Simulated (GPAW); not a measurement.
## SiO2: band structure with LDA

The system is SiO2.

```
Si O
1.0
     3.97557    2.29530    2.61654
    -3.97557    2.29530    2.61654
     0.00000   -4.59060    2.61654
Si O
3 6
Direct
  0.28433 0.50000 0.71567
  0.50000 0.71567 0.28433
  0.71567 0.28433 0.50000
  0.33352 0.66648 0.00000
  0.66648 0.00000 0.33352
  0.00000 0.33352 0.66648
  0.69051 0.50000 0.30949
  0.50000 0.30949 0.69051
  0.30949 0.69051 0.50000
```

The cell comes from a database or a generator and needn't be the stable form of this composition.

```json
{"Program": "GPAW 26.7.0", "Task": "band structure", "Functional": "LDA", "Potentials or basis": "the program's PAW data sets (release 1.2.1) made for this functional", "Cutoff": "800 eV", "Basis": "pw", "k mesh": "4 × 4 × 4", "Occupations": "fermi-dirac, width 0.05 eV", "Spin": "no spin polarisation", "Maxiter": "150", "Band path": "GPZQGFP1Q1LZ", "Band points": "80"}
```

The pressure is 1.5 GPa. The largest force is 0.243 eV/Å, the band gap on the k mesh is 5.59 eV, direct and the band gap along the path is 5.57 eV, indirect (least direct gap 5.59 eV).

Forces on the atoms (eV/Å):
```
Si   0.086  0.150  0.000
Si   0.086 -0.150  0.000
Si  -0.173  0.000  0.000
O   -0.178  0.000  0.000
O    0.089  0.154  0.000
O    0.089 -0.154  0.000
O    0.121  0.210  0.000
O    0.121 -0.210  0.000
O   -0.243  0.000  0.000
```

Stress tensor (GPa, compression positive):
```
1.46 0.00 0.00
0.00 1.46 0.00
0.00 0.00 1.62
```

Levels at the corners of the path, in eV from the valence-band top:
| point | band 20 | band 21 | band 22 | band 23 | band 24 | band 25 | band 26 | band 27 | band 28 | band 29 |
| --- | --- | --- | --- | --- | --- | --- | --- | --- | --- | --- |
| Γ | -0.84 | -0.84 | -0.37 | -0.37 | -0.02 | 5.57 | 9.04 | 9.13 | 9.31 | 9.31 |
| P | -1.01 | -0.99 | -0.94 | -0.92 | -0.62 | 8.49 | 8.96 | 8.98 | 9.66 | 9.80 |
| Z | -1.03 | -1.00 | -1.00 | -0.80 | -0.80 | 8.54 | 8.95 | 9.34 | 9.34 | 9.96 |
| Q | -1.00 | -1.00 | -0.95 | -0.74 | -0.41 | 8.41 | 8.70 | 8.89 | 9.56 | 9.75 |
| Γ | -0.84 | -0.84 | -0.37 | -0.37 | -0.02 | 5.57 | 9.04 | 9.13 | 9.31 | 9.31 |
| F | -1.05 | -0.99 | -0.82 | -0.47 | -0.17 | 7.85 | 8.43 | 8.68 | 9.05 | 9.52 |
| P1 | -1.01 | -0.99 | -0.94 | -0.92 | -0.62 | 8.49 | 8.96 | 8.98 | 9.66 | 9.80 |
| Q1 | -1.00 | -1.00 | -0.95 | -0.74 | -0.41 | 8.41 | 8.70 | 8.89 | 9.56 | 9.75 |
| L | -1.09 | -0.87 | -0.81 | -0.30 | -0.06 | 7.20 | 7.64 | 8.69 | 9.45 | 10.22 |
| Z | -1.03 | -1.00 | -1.00 | -0.80 | -0.80 | 8.54 | 8.95 | 9.34 | 9.34 | 9.96 |

Run time: 7.5 min on 1 thread of Arm Neoverse V2 (shared host), peak memory 1.2 GiB.

Expect the measured gap to be larger: semilocal functionals such as LDA lack the derivative discontinuity.
